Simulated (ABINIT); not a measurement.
Input of an ABINIT 10.8.3 (patched build) run:

File run.abi:

```
# Pseudopotentials
pp_dirpath "./"
pseudos "Cr.upf, N.upf"

# Structure
acell 3.11106933 3.11106933 3.11106933 Angstrom
rprim
     0.0000000000     0.7071067812     0.7071067812
     0.7071067812     0.0000000000     0.7071067812
     0.7071067812     0.7071067812     0.0000000000
ntypat 2
znucl 24 7
natom 2
typat 1 2
xred
     0.7500000000     0.7500000000     0.7500000000
     0.0000000000     0.0000000000     0.0000000000

# Plane-wave basis
ecut 47.0

# k points
kptopt 1
ngkpt 10 10 10
nshiftk 1
shiftk 0.0 0.0 0.0

# Exchange and correlation
ixc -116133

# Bands and occupations
nband 15
occopt 3
tsmear 0.00183747

# Spin
nsppol 2
spinat
     0.0000000000     0.0000000000     5.0000000000
     0.0000000000     0.0000000000     0.0000000000

# SCF cycle
nstep 100
tolvrs 1.0e-10

# Output
iomode 3
prtwf 0
prtden 0
prteig 0
prtebands 0
enunit 2
```

Potentials or basis: PseudoDojo NC SR PBEsol v0.4.1 standard.

The run is started by

```console
$ abinit run.abi > log 2>&1
```

**Question.** What does it give for the band gap on the k mesh?

**Answer.** None (metal or under the smearing width).

**Question.** Estimate the net moment.

**Answer.** 1.95 μB per cell.

**Question.** What does it give for the pressure?

**Answer.** -8.3 GPa.

Caveat: a cell with one magnetic atom can't hold antiferromagnetic order, which such compounds often take. With open d or f shells a metallic result of PBEsol can be an artefact of self-interaction; +U or a hybrid may open a gap.

Timing: the PBEsol single point behind this (2 atoms in its input) needed 1.9 min on one thread of Arm Neoverse V2. The host was shared with other jobs, which can slow a run.
